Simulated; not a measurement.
Crystal: HfTc.

```
CELL_PARAMETERS angstrom
3.27000 0.00000 0.00000
0.00000 3.27000 0.00000
0.00000 0.00000 3.27000
ATOMIC_POSITIONS crystal
Hf 0.00000 0.00000 0.00000
Tc 0.50000 0.50000 0.50000
```

```yaml
Program: an electronic-structure code
Task: relaxation of cell and atoms
Functional: BLYP
Potentials_or_basis: all-electron LAPW, scalar-relativistic
Basis_error_allowed: 0.001 eV/atom
k_mesh: 8 × 8 × 8
Occupations: fermi-dirac, width 0.05 eV
Spin: no spin polarisation
```

At the start: volume 17.48 Å³/atom.

Question: Where does the relaxation end?

Answer: Over 4 steps the energy falls by 11.0 meV/atom and the volume is 18.08 Å³/atom (+3.4 %); space group Pm-3m (No. 221, to 0.05 Å).

The path:
| step | energy change (eV) | largest force (eV/Å) | volume (Å³) |
| --- | --- | --- | --- |
| 1 | 0.0000 | 0.0000 | 34.97 |
| 2 | -0.0217 | 0.0000 | 36.31 |
| 3 | -0.0220 | 0.0000 | 36.16 |
| 4 | -0.0220 | 0.0000 | 36.16 |

Final structure:
```
Hf Tc
1.0
     3.30694    0.00000    0.00000
     0.00000    3.30694    0.00000
     0.00000    0.00000    3.30694
Hf Tc
1 1
Direct
  0.00000 0.00000 0.00000
  0.50000 0.50000 0.50000
```

Cost: the BLYP cell relaxation behind this (2 atoms in its input) took 59 s of wall time on one thread of Arm Neoverse V2, with a peak memory of 0.36 GiB. Command: `dft run input.yaml --threads 1 --pin off --max-ram 3072MiB --backend cpu --events-out ev --progress --plain --runs-dir out`. The host was shared, so the time is rough. The program was a development build.
